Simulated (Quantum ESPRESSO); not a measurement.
# AlP (P6_3mc) in Quantum ESPRESSO: settings compared, part 2 of 3

Quantum ESPRESSO 7.5. Earlier steps stand in the parts before.

### 3 Band structure, PBEsol

Contents of pw.in:

```
&CONTROL
  calculation = 'scf'
  prefix = 'pwscf'
  outdir = './tmp'
  pseudo_dir = './pseudo'
  tprnfor = .true.
  tstress = .true.
  disk_io = 'low'
/
&SYSTEM
  ibrav = 0
  celldm(1) = 8
  nat = 4
  ntyp = 2
  ecutwfc = 45
  ecutrho = 360
  nbnd = 14
  occupations = 'smearing'
  smearing = 'fd'
  degauss = 0.00367493
/
&ELECTRONS
  conv_thr = 8d-10
  electron_maxstep = 120
  mixing_beta = 0.5
/
ATOMIC_SPECIES
P     30.9738 p_pbesol_v1.5.uspp.F.UPF
Al    26.9815 al_pbesol_v1.uspp.F.UPF
CELL_PARAMETERS alat
  0.9126155447783   0.0000000000000   0.0000000000000
 -0.4563077724010   0.7903482456733   0.0000000000000
  0.0000000000000   0.0000000000000   1.4979488485480
ATOMIC_POSITIONS crystal
P      0.6666666667    0.3333333333    0.8749310000
P      0.3333333333    0.6666666667    0.3749310000
Al     0.6666666667    0.3333333333    0.5000690000
Al     0.3333333333    0.6666666667    0.0000690000
K_POINTS automatic
8 8 4 0 0 0
```

Contents of bands.in:

```
&CONTROL
  calculation = 'bands'
  prefix = 'pwscf'
  outdir = './tmp'
  pseudo_dir = './pseudo'
  disk_io = 'low'
  verbosity = 'high'
/
&SYSTEM
  ibrav = 0
  celldm(1) = 8
  nat = 4
  ntyp = 2
  ecutwfc = 45
  ecutrho = 360
  nbnd = 14
  occupations = 'smearing'
  smearing = 'fd'
  degauss = 0.00367493
/
&ELECTRONS
  conv_thr = 1d-08
  electron_maxstep = 120
  mixing_beta = 0.5
  diago_full_acc = .true.
  startingwfc = 'random'
/
ATOMIC_SPECIES
P     30.9738 p_pbesol_v1.5.uspp.F.UPF
Al    26.9815 al_pbesol_v1.uspp.F.UPF
CELL_PARAMETERS alat
  0.9126155447783   0.0000000000000   0.0000000000000
 -0.4563077724010   0.7903482456733   0.0000000000000
  0.0000000000000   0.0000000000000   1.4979488485480
ATOMIC_POSITIONS crystal
P      0.6666666667    0.3333333333    0.8749310000
P      0.3333333333    0.6666666667    0.3749310000
Al     0.6666666667    0.3333333333    0.5000690000
Al     0.3333333333    0.6666666667    0.0000690000
K_POINTS crystal
60
 0.0000000000  0.0000000000  0.0000000000 1
 0.0625000000  0.0000000000  0.0000000000 1
 0.1250000000  0.0000000000  0.0000000000 1
 0.1875000000  0.0000000000  0.0000000000 1
 0.2500000000  0.0000000000  0.0000000000 1
 0.3125000000  0.0000000000  0.0000000000 1
 0.3750000000  0.0000000000  0.0000000000 1
 0.4375000000  0.0000000000  0.0000000000 1
 0.5000000000  0.0000000000  0.0000000000 1
 0.4583333333  0.0833333333  0.0000000000 1
 0.4166666667  0.1666666667  0.0000000000 1
 0.3750000000  0.2500000000  0.0000000000 1
 0.3333333333  0.3333333333  0.0000000000 1
 0.2962962963  0.2962962963  0.0000000000 1
 0.2592592593  0.2592592593  0.0000000000 1
 0.2222222222  0.2222222222  0.0000000000 1
 0.1851851852  0.1851851852  0.0000000000 1
 0.1481481481  0.1481481481  0.0000000000 1
 0.1111111111  0.1111111111  0.0000000000 1
 0.0740740741  0.0740740741  0.0000000000 1
 0.0370370370  0.0370370370  0.0000000000 1
 0.0000000000  0.0000000000  0.0000000000 1
 0.0000000000  0.0000000000  0.1250000000 1
 0.0000000000  0.0000000000  0.2500000000 1
 0.0000000000  0.0000000000  0.3750000000 1
 0.0000000000  0.0000000000  0.5000000000 1
 0.0625000000  0.0000000000  0.5000000000 1
 0.1250000000  0.0000000000  0.5000000000 1
 0.1875000000  0.0000000000  0.5000000000 1
 0.2500000000  0.0000000000  0.5000000000 1
 0.3125000000  0.0000000000  0.5000000000 1
 0.3750000000  0.0000000000  0.5000000000 1
 0.4375000000  0.0000000000  0.5000000000 1
 0.5000000000  0.0000000000  0.5000000000 1
 0.4666666667  0.0666666667  0.5000000000 1
 0.4333333333  0.1333333333  0.5000000000 1
 0.4000000000  0.2000000000  0.5000000000 1
 0.3666666667  0.2666666667  0.5000000000 1
 0.3333333333  0.3333333333  0.5000000000 1
 0.3000000000  0.3000000000  0.5000000000 1
 0.2666666667  0.2666666667  0.5000000000 1
 0.2333333333  0.2333333333  0.5000000000 1
 0.2000000000  0.2000000000  0.5000000000 1
 0.1666666667  0.1666666667  0.5000000000 1
 0.1333333333  0.1333333333  0.5000000000 1
 0.1000000000  0.1000000000  0.5000000000 1
 0.0666666667  0.0666666667  0.5000000000 1
 0.0333333333  0.0333333333  0.5000000000 1
 0.0000000000  0.0000000000  0.5000000000 1
 0.5000000000  0.0000000000  0.5000000000 1
 0.5000000000  0.0000000000  0.3750000000 1
 0.5000000000  0.0000000000  0.2500000000 1
 0.5000000000  0.0000000000  0.1250000000 1
 0.5000000000  0.0000000000  0.0000000000 1
 0.3333333333  0.3333333333  0.0000000000 1
 0.3333333333  0.3333333333  0.1000000000 1
 0.3333333333  0.3333333333  0.2000000000 1
 0.3333333333  0.3333333333  0.3000000000 1
 0.3333333333  0.3333333333  0.4000000000 1
 0.3333333333  0.3333333333  0.5000000000 1
```

Potentials or basis: GBRV 1.5 PBEsol.

The run is started by

```sh
> OMP_NUM_THREADS=1 mpirun -n 2 pw.x -nk 2 -in pw.in > pw.out
> OMP_NUM_THREADS=1 mpirun -n 2 pw.x -nk 2 -in bands.in > bands.out
```

pw.out:

```text
This program is part of the open-source Quantum ESPRESSO suite
     for quantum simulation of materials; please cite
         "P. Giannozzi et al., J. Phys.:Condens. Matter 21 395502 (2009);
         "P. Giannozzi et al., J. Phys.:Condens. Matter 29 465901 (2017);
         "P. Giannozzi et al., J. Chem. Phys. 152 154105 (2020);
     in publications or presentations arising from this work. More details at

     Message from routine setup:
     using ibrav=0 with symmetry is DISCOURAGED, use correct ibrav instead

     K-points division:     npool     =       2
     Subspace diagonalization in iterative solution of the eigenvalue problem:
     a serial algorithm will be used

     G-vector sticks info
     --------------------
     sticks:   dense  smooth     PW     G-vecs:    dense   smooth      PW
     Sum        1333     661    199                63829    22599    3693

     Using Slab Decomposition

     bravais-lattice index     =            0
     lattice parameter (alat)  =       8.0000  a.u.
     unit-cell volume          =     553.1887 (a.u.)^3
     number of atoms/cell      =            4
     number of atomic types    =            2
     number of electrons       =        16.00
     number of Kohn-Sham states=           14
     kinetic-energy cutoff     =      45.0000  Ry
     charge density cutoff     =     360.0000  Ry
     scf convergence threshold =      8.0E-10
[... 158 lines left out ...]
     Davidson diagonalization with overlap
     ethr =  5.57E-12,  avg # of iterations =  3.8

     End of self-consistent calculation

          k = 0.0000 0.0000 0.0000 (  2803 PWs)   bands (ev):

    -6.6285  -4.9395  -0.6911   4.0502   4.0502   4.8790   4.9941   4.9941
     7.2942   8.1241   9.1517   9.1517   9.6376  10.7155
[... 53 lines left out ...]
    -4.9099  -4.9099  -0.0109  -0.0109   3.1521   3.1521   3.4621   3.4621
     7.3628   7.3628   8.6567   8.6567  11.8788  11.8788

          k = 0.0000-0.6326 0.0000 (  2834 PWs)   bands (ev):

    -4.9925  -4.2862  -0.4408   0.4506   1.4221   2.7744   2.9050   4.1268
     6.8129   8.2727   8.8895   9.6422  11.2315  11.9487

          k = 0.0000-0.6326 0.1669 (  2816 PWs)   bands (ev):

    -4.8873  -4.3800  -0.6191   0.0063   2.1234   2.9234   3.4296   3.8553
     7.0306   7.1984   8.9786   9.5891  10.2899  11.7483

          k = 0.0000-0.6326-0.3338 (  2820 PWs)   bands (ev):

    -4.6294  -4.6294  -0.5349  -0.5349   3.3113   3.3113   3.3339   3.3339
     7.1840   7.1840   8.1760   8.1760  11.9158  11.9158

          k = 0.1370 0.2372 0.0000 (  2812 PWs)   bands (ev):
[... 71 lines left out ...]
    -4.4497  -4.4497  -0.3347  -0.3347   1.6792   1.6792   3.7015   3.7015
     7.9407   7.9407   9.7011   9.7011  10.9707  10.9707

     the Fermi energy is     5.9069 ev

!    total energy              =     -44.45399530 Ry
     estimated scf accuracy    <          2.6E-11 Ry
     smearing contrib. (-TS)   =      -0.00000000 Ry
     internal energy E=F+TS    =     -44.45399530 Ry

     The total energy is F=E-TS. E is the sum of the following terms:
     one-electron contribution =       6.85442994 Ry
     hartree contribution      =       3.71597012 Ry
     xc contribution           =     -20.27266405 Ry
     ewald contribution        =     -34.75173130 Ry

     convergence has been achieved in   9 iterations

     Forces acting on atoms (cartesian axes, Ry/au):

     atom    1 type  1   force =     0.00000000    0.00000000   -0.00000269
     atom    2 type  1   force =     0.00000000    0.00000000   -0.00000269
     atom    3 type  2   force =     0.00000000    0.00000000    0.00000269
     atom    4 type  2   force =     0.00000000    0.00000000    0.00000269

     Total force =     0.000005     Total SCF correction =     0.000001
     SCF correction compared to forces is large: reduce conv_thr to get better values

     Computing stress (Cartesian axis) and pressure

          total   stress  (Ry/bohr**3)                   (kbar)     P=       -2.64
  -0.00001842  -0.00000000   0.00000000           -2.71       -0.00        0.00
  -0.00000000  -0.00001842   0.00000000           -0.00       -2.71        0.00
   0.00000000   0.00000000  -0.00001698            0.00        0.00       -2.50

=------------------------------------------------------------------------------=
   JOB DONE.
=------------------------------------------------------------------------------=
```

bands.out:

```text
This program is part of the open-source Quantum ESPRESSO suite
     for quantum simulation of materials; please cite
         "P. Giannozzi et al., J. Phys.:Condens. Matter 21 395502 (2009);
         "P. Giannozzi et al., J. Phys.:Condens. Matter 29 465901 (2017);
         "P. Giannozzi et al., J. Chem. Phys. 152 154105 (2020);
[... 415 lines left out ...]
    -6.6285  -4.9395  -0.6911   4.0502   4.0502   4.8790   4.9941   4.9941
     7.2942   8.1241   9.1517   9.1517   9.6376  10.7155
[... 293 lines left out ...]
    -4.4071  -4.4071  -0.3106  -0.3106   1.4796   1.4796   3.7391   3.7391
     7.9944   7.9944   9.5960   9.5960  11.9540  11.9540

=------------------------------------------------------------------------------=
   JOB DONE.
=------------------------------------------------------------------------------=
```

It took 59 s on 2 MPI ranks of Arm Neoverse V1, shared host; peak memory 0.38 GiB.

Results:

```
Free energy             : -604.8274 eV
Pressure                : -0.3 GPa
Band gap on the k mesh  : 1.82 eV, indirect (least direct gap 2.30 eV)
Band gap along the path : 1.82 eV, indirect (least direct gap 2.30 eV)
```

Levels at the corners of the path, in eV from the valence-band top:
| point | band 5 | band 6 | band 7 | band 8 | band 9 | band 10 | band 11 | band 12 |
| --- | --- | --- | --- | --- | --- | --- | --- | --- |
| Γ | -0.94 | -0.12 | 0.00 | 0.00 | 2.30 | 3.13 | 4.16 | 4.16 |
| M | -3.57 | -2.22 | -2.09 | -0.87 | 1.82 | 3.28 | 3.90 | 4.65 |
| K | -4.18 | -2.65 | -2.65 | -2.48 | 2.09 | 6.04 | 6.04 | 6.08 |
| Γ | -0.94 | -0.12 | 0.00 | 0.00 | 2.30 | 3.13 | 4.16 | 4.16 |
| A | -0.52 | -0.52 | -0.52 | -0.52 | 3.12 | 3.12 | 4.67 | 4.67 |
| L | -1.68 | -1.68 | -1.66 | -1.66 | 2.19 | 2.19 | 3.18 | 3.18 |
| H | -3.51 | -3.51 | -1.26 | -1.26 | 3.00 | 3.00 | 4.60 | 4.60 |
| A | -0.52 | -0.52 | -0.52 | -0.52 | 3.12 | 3.12 | 4.67 | 4.67 |
| L | -1.68 | -1.68 | -1.66 | -1.66 | 2.19 | 2.19 | 3.18 | 3.18 |
| M | -3.57 | -2.22 | -2.09 | -0.87 | 1.82 | 3.28 | 3.90 | 4.65 |
| K | -4.18 | -2.65 | -2.65 | -2.48 | 2.09 | 6.04 | 6.04 | 6.08 |
| H | -3.51 | -3.51 | -1.26 | -1.26 | 3.00 | 3.00 | 4.60 | 4.60 |

Caveat: some levels on the path didn't converge.

(Part 2 of 3 ends here.)
